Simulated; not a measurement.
## NiAg$_{2}$O$_{2}$: which magnetic state is lowest?

These are results of an electronic-structure code, DFT PBEsol, scalar-relativistic, plane waves, PAW, not measurements.

```
Ni Ag O
1.0
     1.45965    0.84273    8.01033
    -1.45965    0.84273    8.01033
     0.00000   -1.68546    8.01033
Ni Ag O
1 2 2
Direct
  0.00000 0.00000 0.00000
  0.21395 0.21395 0.21395
  0.78605 0.78605 0.78605
  0.37589 0.37589 0.37589
  0.62411 0.62411 0.62411
```

```
plane-wave cutoff                               : 420 eV
Γ-centred k-mesh                                : 15×15×15
occupation rule                                 : Gaussian smearing, 0.1 eV
list of starting moments (μB, in atom order)    : 2 0 0 0 0
check for lower electronic states after the SCF : off
```

All runs keep this geometry, which isn't relaxed for the lowest state (largest force there 0.604 eV/Å, pressure -3.8 GPa) and needn't be a stable compound; relaxing each order can shift differences of a few meV. The large starts are 3.5 0 0 0 0 μB. The small starts are 0.5 0 0 0 0 μB. No Hubbard U is used, and semilocal functionals often make open-shell oxides metallic. Site moments are spin moments in atom-centred spheres that scale with the neighbour distance. The states are those that the runs reached from these starts; a lower one can exist. No antiferromagnetic start is among these.

```
                          start ends energy above lowest (meV/atom) site moments (μB) gap on mesh (eV) P (GPa)
                        no spin non-magnetic                            5.82          none over 0.05             metal     -4.1
                  ferromagnetic ferromagnetic                            0.00  Ni +0.61, O +0.05 (×2) metal     -3.8
large parallel starting moments ferromagnetic                            0.00  Ni +0.61, O +0.05 (×2) metal     -3.8
small parallel starting moments ferromagnetic                            0.00  Ni +0.61, O +0.05 (×2) metal     -3.8
```

Cost: 4 runs of about 11 core-minutes in all, on Intel Xeon Platinum 8375C (Ice Lake) (shared hosts).